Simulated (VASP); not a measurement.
# EuMg2Sb2: relaxation of cell and atoms with PBE

Crystal: EuMg2Sb2.

```xyz
5
Lattice="4.6950 0.0000 0.0000 -2.3475 4.0660 0.0000 0.0000 0.0000 7.7240" Properties=species:S:1:pos:R:3 pbc="T T T"
Eu    0.0000    0.0000    0.0000
Sb    0.0000    2.7107    1.9534
Sb    2.3475    1.3553    5.7706
Mg    2.3475    1.3553    2.8517
Mg    0.0000    2.7107    4.8723
```

* Program: VASP 6.6.1
* Task: relaxation of cell and atoms
* Functional: PBE
* Potentials or basis: VASP PAW PBE potentials, release 64 (Eu, Sb, Mg)
* Cutoff: 600 eV
* k mesh: 5 × 5 × 3
* Occupations: fermi-dirac, width 0.05 eV
* Spin: collinear spin, ferromagnetic start
* Starting moments: [7.0, 0.0, 0.0, 0.0, 0.0] μB
* Further INCAR settings: ALGO = Fast; EDIFF = 1e-07; IBRION = 2; EDIFFG = -0.01; NSW = 40; ISIF = 3

```
Relaxed volume                                        : 29.60 Å³/atom
Relaxed cell                                          : a = 4.730 Å, b = 4.730 Å, c = 7.639 Å, α = 90.00°, β = 90.00°, γ = 120.00°
Space group after relaxing (to 0.05 Å)                : P-3m1 (No. 164)
Energy gained by relaxing                             : 1.9 meV/atom
Ionic steps                                           : 10
Pressure after relaxing                               : 0.0 GPa
Largest force after relaxing                          : 0.009 eV/Å
Band gap on the k mesh                                : none (metal or under the smearing width)
Net moment                                            : 7.00 μB per cell
Site moments                                          : Eu +6.61; Sb -0.03; Mg +0.00 μB
Valence electrons inside the program's atomic spheres : Eu 14.75; Sb 2.54; Mg 0.33
```

Forces on the atoms (eV/Å):
```
Eu   0.000  0.000  0.000
Sb   0.000  0.000  0.004
Sb   0.000  0.000 -0.004
Mg   0.000  0.000 -0.009
Mg   0.000  0.000  0.009
```

The path:
| step | energy change (eV) | largest force (eV/Å) | pressure (GPa) | volume (Å³) |
| --- | --- | --- | --- | --- |
| 1 | 0.0000 | 0.1447 | 0.35 | 147.45 |
| 2 | -0.0053 | 0.1005 | -0.09 | 148.81 |
| 3 | -0.0058 | 0.0839 | -0.24 | 149.34 |
| 4 | -0.0079 | 0.0666 | -0.11 | 148.72 |
| 5 | -0.0088 | 0.0467 | 0.04 | 148.00 |
| 6 | -0.0093 | 0.0188 | 0.00 | 148.06 |
| 7 | -0.0093 | 0.0104 | -0.02 | 148.10 |
| 8 | -0.0093 | 0.0114 | -0.02 | 148.10 |
| 9 | -0.0093 | 0.0081 | 0.06 | 147.98 |
| 10 | -0.0093 | 0.0087 | 0.00 | 148.00 |

Final structure:
```xyz
5
Lattice="4.7297 0.0000 0.0000 -2.3649 4.0961 0.0000 0.0000 0.0000 7.6391" Properties=species:S:1:pos:R:3 pbc="T T T"
Eu    0.0000    0.0000    0.0000
Sb    0.0000    2.7307    1.9012
Sb    2.3649    1.3654    5.7379
Mg    2.3649    1.3654    2.8142
Mg    0.0000    2.7307    4.8249
```

Levels at points of the mesh, in eV from the Fermi level:
Spin up:
| k point | band 15 | band 16 | band 17 | band 18 | band 19 | band 20 | band 21 | band 22 | band 23 |
| --- | --- | --- | --- | --- | --- | --- | --- | --- | --- |
| (0.00, 0.00, 0.00) | -0.30 | -0.25 | 0.01 | 0.03 | 0.03 | 0.83 | 0.87 | 1.21 | 1.41 |
Spin down:
```
           k point  band 10  band 11  band 12  band 13  band 14  band 15
(0.00, 0.00, 0.00)    -0.84    -0.84    -0.68     0.69     1.05     1.75
```

Wall time 46 min on 1 thread of Intel(R) Xeon(R) Platinum 8259CL CPU @ 2.50GHz (Skylake/Cascade Lake), on a shared host, peak memory 0.49 GiB.

Caveat: spin-orbit coupling is left out, which moves the levels of the heavy elements; a cell with one magnetic atom can't hold antiferromagnetic order, which such compounds often take; without U or exact exchange the f levels are misplaced, which can close gaps and shift moments and volumes. Zero-point motion and thermal expansion aren't in these numbers.
